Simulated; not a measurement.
This script makes an equation of state with a fit of TaS2, space group R3m with the program through its Python package.

`eos.py`:
```python
import warnings

import dft
import numpy as np

vectors0 = np.array([
    [1.66881, 0.96349, 6.32841],
    [-1.66881, 0.96349, 6.32841],
    [0.0, -1.92698, 6.32841],
])
sites = [
    ('Ta', [0.83325, 0.83325, 0.83325]),
    ('S', [0.41819, 0.41819, 0.41819]),
    ('S', [0.58155, 0.58155, 0.58155]),
]


def crystal_on(cell):
    crystal = dft.Crystal(lattice=dft.Lattice.of(cell))
    for symbol, position in sites:
        crystal = crystal.atom(symbol, position)
    return crystal


def main() -> None:
    warnings.simplefilter('ignore', dft.DeckWarning)

    volumes, energies = [], []
    for scale in np.linspace(0.95, 1.07, 5):
        cell = vectors0 * scale ** (1 / 3)
        model = (
            crystal_on(cell).calculation()
            .functional(dft.Functional.PBESOL)
            .pseudopotentials('paw')
            .basis(470)
            .accuracy('low')
            .occupations('cold')
            .mixing('anderson', preconditioner='none')
            .scf(lower_state_search='light')
            .kpoints(10, 10, 10)
        )
        rep = model.run(threads=1, pin='off').report
        volumes.append(abs(np.linalg.det(cell)) / len(sites))
        energies.append(rep['free_energy_ev'] / len(sites))
        print(f'V = {volumes[-1]:8.4f} A^3/atom  F = {energies[-1]:.5f} eV/atom')

    x = np.array(volumes) ** (-2 / 3)
    poly = np.polynomial.Polynomial.fit(x, energies, 3).convert()
    roots = poly.deriv().roots()
    x0 = min((r.real for r in roots if abs(r.imag) < 1e-9 and poly.deriv(2)(r.real) > 0), key=lambda r: abs(r - x.mean()))
    v0 = x0 ** -1.5
    b0 = 4 / 9 * poly.deriv(2)(x0) * v0 ** (-7 / 3) * 160.21766
    b1 = 4 + 2 / 3 * x0 * poly.deriv(3)(x0) / poly.deriv(2)(x0)
    print(f'V0 = {v0:.4f} A^3/atom, B0 = {b0:.1f} GPa, dB/dP = {b1:.2f}')


if __name__ == '__main__':
    main()
```

From its runs, with one value withheld:

| V (Å³/atom) | F less the lowest row shown (meV/atom) |
| --- | --- |
| 19.333 | ? |
| 19.944 | 0.00 |
| 20.554 | 7.87 |
| 21.165 | 28.86 |
| 21.775 | 61.01 |

What is the missing energy at 19.333 Å³ an atom?

A third-order Birch-Murnaghan fit, E = E0 + (9 V0 B0 / 16) [(t - 1)³ B' + (t - 1)² (6 - 4t)] with t = (V0/V)^(2/3), through the 4 rows shown gives V0 = 19.921 Å³, B0 = 132.5 GPa, B' = 4.28 and E0 = -0.01 meV. At V = 19.333 Å³, t = 1.02017, and the fit extrapolates to 7.55 meV. The run gave 7.53 meV, a miss of 0.02 meV.

The settings weren't tested for convergence. The run is spin-unpolarised. Shape and fractional positions are held along the curve, so the bulk modulus is an upper value where they are free to relax. The mesh is modest for a metal, so energies can be off by several to tens of meV an atom and pressures by half a GPa or more; differences at equal mesh fare better. Spin-orbit coupling, which matters for elements this heavy, is left out. The structure comes from a database of computed cells and needn't be a stable or known phase. Finished in 55 s on 1 thread of Arm Neoverse V1, with other jobs on the host, peak memory 0.52 GiB.
